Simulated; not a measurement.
Input of a run:

input.yaml

```yaml
crystal:
  lattice:
    - [0.0, 2.3, 2.3]
    - [2.3, 0.0, 2.3]
    - [2.3, 2.3, 0.0]
  atoms:
    - { symbol: Zr, position: [0.5, 0.5, 0.5] }
    - { symbol: "N", position: [0.0, 0.0, 0.0] }
hamiltonian:
  xc: revpbe
  pseudopotentials: { kind: paw_fr }
  dispersion: d3bj
magnetization:
  noncollinear: true
  spin_orbit: true
kpoints:
  mp_grid: { grid: [10, 10, 10] }
  band_path:
    path:
      - [[0.0, 0.0, 0.0], [0.5, 0.0, 0.5], [0.5, 0.25, 0.75], [0.375, 0.375, 0.75], [0.0, 0.0, 0.0], [0.5, 0.5, 0.5], [0.625, 0.25, 0.625], [0.5, 0.25, 0.75], [0.5, 0.5, 0.5], [0.375, 0.375, 0.75]]
      - [[0.625, 0.25, 0.625], [0.5, 0.0, 0.5]]
    npoints: 14
scf:
  occupations: { method: tetrahedron }
  n_extra_bands: 6
output:
  forces: true
  stress: true
  fatbands: false
  write_density: true
  write_potential: true
  elf: true
  volumetric_format: npy
```

Potentials or basis: built-in PAW.

The run is started by

```bash
$ dft run input.yaml --threads 1 --pin off --max-ram 2560MiB --backend cpu --events-out ev --progress --plain --runs-dir out
```

**Question.** Estimate the pressure.

**Answer.** -9.1 GPa.

**Question.** What does it give for the band gap on the k mesh?

**Answer.** None (metal or under the smearing width).

Levels at the corners of the path, in eV from the Fermi level:
| point | band 15 | band 16 | band 17 | band 18 | band 19 | band 20 | band 21 | band 22 |
| --- | --- | --- | --- | --- | --- | --- | --- | --- |
| Γ | -2.70 | -2.70 | -0.48 | -0.48 | -0.48 | -0.48 | -0.40 | -0.40 |
| X | -3.28 | -3.28 | -3.17 | -3.17 | 3.25 | 3.25 | 4.33 | 4.33 |
| W | -4.73 | -4.73 | 0.93 | 0.93 | 0.96 | 0.96 | 4.34 | 4.34 |
| K | -4.50 | -4.50 | -0.76 | -0.76 | 3.29 | 3.29 | 3.55 | 3.55 |
| Γ | -2.70 | -2.70 | -0.48 | -0.48 | -0.48 | -0.48 | -0.40 | -0.40 |
| L | -5.71 | -5.71 | 2.89 | 2.89 | 2.95 | 2.95 | 3.01 | 3.01 |
| U | -4.50 | -4.50 | -0.76 | -0.76 | 3.29 | 3.29 | 3.55 | 3.55 |
| W | -4.73 | -4.73 | 0.93 | 0.93 | 0.96 | 0.96 | 4.34 | 4.34 |
| L | -5.71 | -5.71 | 2.89 | 2.89 | 2.95 | 2.95 | 3.01 | 3.01 |
| K | -4.50 | -4.50 | -0.76 | -0.76 | 3.29 | 3.29 | 3.55 | 3.55 |
| U | -4.50 | -4.50 | -0.76 | -0.76 | 3.29 | 3.29 | 3.55 | 3.55 |
| X | -3.28 | -3.28 | -3.17 | -3.17 | 3.25 | 3.25 | 4.33 | 4.33 |

Caveat: the pressure holds a Pulay correction of +0.3 GPa for the finite cutoff; pairwise dispersion overbinds metals, which lowers pressure and volume; the PAW data sets come from PBE, with cores solved anew for the run's functional, which leaves a small shift of forces and pressure; with tetrahedron occupations forces and stress needn't match the slope of the energy.

Cost: the revPBE+D3(BJ) band structure with spin-orbit coupling behind this (2 atoms in its input) took 12 s of wall time on one thread of Arm Neoverse V2, with a peak memory of 0.4 GiB. The host was shared with other jobs. The program was a development build.
